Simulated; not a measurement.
**LiPb under pressure: fit and missing row**

LiPb, Pm-3m, a = 3.515 Å. The structure is a COD entry; whether it is the stable form wasn't checked. The program: PBEsol, PAW, 420 eV, Γ-centred 12×12×12 mesh on 2 atoms, Gaussian smearing 0.10 eV; no spin polarisation. Cell and atoms are relaxed at each pressure, and no other structure is tried, so the rows at high pressure may lie past a change of phase.

| V (Å³/atom) | P (GPa) |
| --- | --- |
| ? | 90.00 |
| 13.451 | 50.00 |
| 15.553 | 25.04 |
| 17.606 | 11.99 |
| 19.839 | 4.00 |
| 21.162 | 0.99 |
| 21.707 | 0.01 |
| 22.367 | -1.01 |

**Question.** Take V0 = 21.707 Å³/atom, count pressures from its P0 = 0.01 GPa, fit the third-order Birch–Murnaghan form to the other rows, and predict the missing volume.

**Answer.** With the Eulerian strain f = ½[(V0/V)^(2/3) − 1] and y = (P − P0)/[3f(1 + 2f)^(5/2)], the form is the line y = B0 + 1.5 B0 (B0′ − 4) f. Rows (f, y): 0.18791, 39.9; 0.12444, 38.5; 0.07490, 37.6; 0.03091, 37.0; 0.00855, 36.6; -0.00988, 36.2. Means f = 0.06947, y = 37.633; Σ(Δf)² = 0.02857, ΣΔfΔy = 0.5170; the slope is their ratio. y = 36.38 + 18.09 f GPa, so B0 = 36.4 GPa and B0′ = 4 + 2 × (18.09)/(3 × 36.38) = 4.33. P = 90.00 GPa is met at f = 0.25813 (y = 41.05), so V = V0 (1 + 2f)^(−3/2) = 11.626 Å³/atom. The run gave 11.630 Å³/atom, so the fit is 0.004 Å³/atom too low, within the rms miss on the fitted rows (0.008 Å³/atom). The form still works here, 78 % of the fitted range beyond its end.

The mesh isn't the same in all rows (12×12×12, 14×14×14). Spin–orbit coupling is left out, which can shift energies with elements as heavy as these.

Time and hardware: 8 of the runs behind this (inputs of 2 atoms) took 25 to 73 s of wall time each (median 43 s), on one thread of Arm Neoverse N1 or Arm Neoverse V1. Among them: PBEsol cell relaxation, 29 s. Launch command of the longest: `dft run input.yaml --threads 1 --pin off --max-ram 2560MiB --backend cpu --events-out ev --progress --plain --runs-dir out`. The hosts were shared with other jobs. The program was a development build.
